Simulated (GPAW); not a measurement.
## HfPt in GPAW: convergence with k mesh

Input of the first run (k mesh 2 × 2 × 2); the others differ in this setting and in those tied to it:

run.py

```python
from ase.dft.bandgap import bandgap
from ase.io import read, write
from ase.units import GPa
from gpaw import GPAW, PW

atoms = read('POSCAR')

calc = GPAW(mode=PW(600),
            xc='PBE',
            kpts={'size': (2, 2, 2), 'gamma': True},
            occupations={'name': 'fermi-dirac', 'width': 0.05},
            nbands=27,
            convergence={'density': 1e-05, 'energy': 1e-05},
            maxiter=100,
            txt='gpaw.txt')
atoms.calc = calc
energy = atoms.get_potential_energy()
forces = atoms.get_forces()
stress = atoms.get_stress()
calc.write('gs.gpw')
write('result.traj', atoms)
print(f'Energy: {energy:.6f} eV')
print('Forces (eV/A):')
print(forces.round(4))
print('Stress (GPa):', (stress / GPa).round(3))
print('Fermi level:', round(calc.get_fermi_level(), 4), 'eV')
print(f'Gap: {bandgap(calc)[0]:.4f} eV, direct: {bandgap(calc, direct=True)[0]:.4f} eV')
```

Contents of POSCAR:

```
HfPt
1.0
    3.2300000000      0.0000000000      0.0000000000
    0.0000000000      3.2300000000      0.0000000000
    0.0000000000      0.0000000000      3.2300000000
Pt Hf
1 1
Direct
    0.5000000000      0.5000000000      0.5000000000
    0.0000000000      0.0000000000      0.0000000000
```

Potentials or basis: GPAW PAW data sets (gpaw-data 1.2.1), pw.

Launch:

```console
$ OMP_NUM_THREADS=1 python run.py
```

Hardware: 1 thread of Intel(R) Xeon(R) Platinum 8488C (Sapphire Rapids), with other jobs on the host.

| k mesh | energy less the tightest run, at zero smearing (meV/atom) | pressure (GPa) | SCF cycles | CPU time (s) | peak memory (GiB) |
| --- | --- | --- | --- | --- | --- |
| 2 × 2 × 2 | 404.95 | 21.50 | 9 | 5.8 | 0.15 |
| 3 × 3 × 3 | 180.32 | 18.15 | 11 | 6.1 | 0.15 |
| 4 × 4 × 4 | -53.05 | 20.75 | 11 | 7.9 | 0.15 |
| 5 × 5 × 5 | 43.47 | 23.18 | 11 | 7.9 | 0.15 |
| 6 × 6 × 6 | 19.04 | 20.23 | 11 | 12 | 0.16 |
| 8 × 8 × 8 | -3.51 | 21.27 | 11 | 18 | 0.17 |
| 9 × 9 × 9 | 4.88 | 21.13 | 11 | 22 | 0.17 |
| 11 × 11 × 11 | 0.00 | 21.09 | 11 | 32 | 0.18 |

Against the tightest run, the pressure stays within 0.1 GPa from 9 × 9 × 9 on. Not settled before the last step: the energy (to 1 meV/atom). Meshes of other sizes hit other points, so gaps and Fermi surfaces needn't settle smoothly. The tightest run that finished is the yardstick and may itself not be fully converged.

Caveat, for the tightest run too: so large a pressure means that the cell lies far from this level's equilibrium, or that cutoff or potentials fall short. Spin-orbit coupling is left out, which matters for the levels of Hf, Pt.
